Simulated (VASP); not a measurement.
# MgO2: relaxation of cell and atoms with PBE

The system is MgO2.

```
CELL_PARAMETERS angstrom
4.82861 0.00000 0.00000
0.00000 4.82861 0.00000
0.00000 0.00000 4.82861
ATOMIC_POSITIONS crystal
Mg 0.00000 0.00000 0.00000
Mg 0.50000 0.00000 0.50000
Mg 0.50000 0.50000 0.00000
Mg 0.00000 0.50000 0.50000
O 0.58942 0.91058 0.08942
O 0.91058 0.08942 0.58942
O 0.08942 0.58942 0.91058
O 0.41058 0.41058 0.41058
O 0.58942 0.58942 0.58942
O 0.91058 0.41058 0.08942
O 0.08942 0.91058 0.41058
O 0.41058 0.08942 0.91058
```

The cell is a database's computed one.

```
Program                : VASP 6.6.1
Task                   : relaxation of cell and atoms
Functional             : PBE
Potentials or basis    : VASP PAW PBE potentials, release 54 (Mg, O)
Cutoff                 : 600 eV
k mesh                 : 6 × 6 × 6
Occupations            : fermi-dirac, width 0.05 eV
Spin                   : no spin polarisation
Further INCAR settings : ALGO = Normal; EDIFF = 1e-06; IBRION = 2; EDIFFG = -0.01; NSW = 40; ISIF = 3
```

The relaxed volume is 9.72 Å³/atom and the relaxed cell is a = 4.886 Å, b = 4.886 Å, c = 4.886 Å, α = 90.00°, β = 90.00°, γ = 90.00°. The space group after relaxing (to 0.05 Å) is Pa-3 (No. 205) and the energy gained by relaxing is 5.1 meV/atom. The ionic steps are 5 and the pressure after relaxing is 0.0 GPa. The band gap on the k mesh is 3.81 eV, indirect (least direct gap 3.92 eV).

Step by step:
```tsv
step	energy change (eV)	largest force (eV/Å)	pressure (GPa)	volume (Å³)
1	0.0000	0.0733	5.03	112.58
2	-0.0475	0.3451	-1.41	117.45
3	-0.0548	0.2390	0.23	116.11
4	-0.0580	0.1741	-0.13	117.01
5	-0.0611	0.0001	0.03	116.64
```

Final structure:
```xyz
12
Lattice="4.8860 0.0000 0.0000 0.0000 4.8860 0.0000 0.0000 0.0000 4.8860" Properties=species:S:1:pos:R:3 pbc="T T T"
Mg    0.0000    0.0000    0.0000
Mg    2.4430    0.0000    2.4430
Mg    2.4430    2.4430    0.0000
Mg    0.0000    2.4430    2.4430
O     2.8779    4.4511    0.4349
O     4.4511    0.4349    2.8779
O     0.4349    2.8779    4.4511
O     2.0081    2.0081    2.0081
O     2.8779    2.8779    2.8779
O     4.4511    2.0081    0.4349
O     0.4349    4.4511    2.0081
O     2.0081    0.4349    4.4511
```

Levels at points of the mesh, in eV from the valence-band top:
```csv
k point,band 24,band 25,band 26,band 27,band 28,band 29,band 30,band 31,band 32,band 33
"(0.00, 0.00, 0.00)",-0.46,-0.46,-0.46,0.00,0.00,4.42,4.42,4.42,4.46,6.23
"(0.50, 0.00, 0.00)",-0.84,-0.68,-0.68,-0.12,-0.12,3.87,3.87,4.31,4.31,8.51
"(0.50, 0.50, 0.00)",-0.66,-0.48,-0.48,-0.48,-0.48,4.08,4.08,4.08,4.08,9.32
"(0.50, 0.50, 0.50)",-0.71,-0.55,-0.55,-0.55,-0.55,4.37,4.37,4.37,4.37,9.27
```

Run time: 4.9 min on 1 thread of Intel(R) Xeon(R) Platinum 8488C (Sapphire Rapids), on a shared host, peak memory 0.29 GiB.

A k mesh can miss the band edges. Expect the measured gap to be larger: semilocal functionals such as PBE lack the derivative discontinuity.
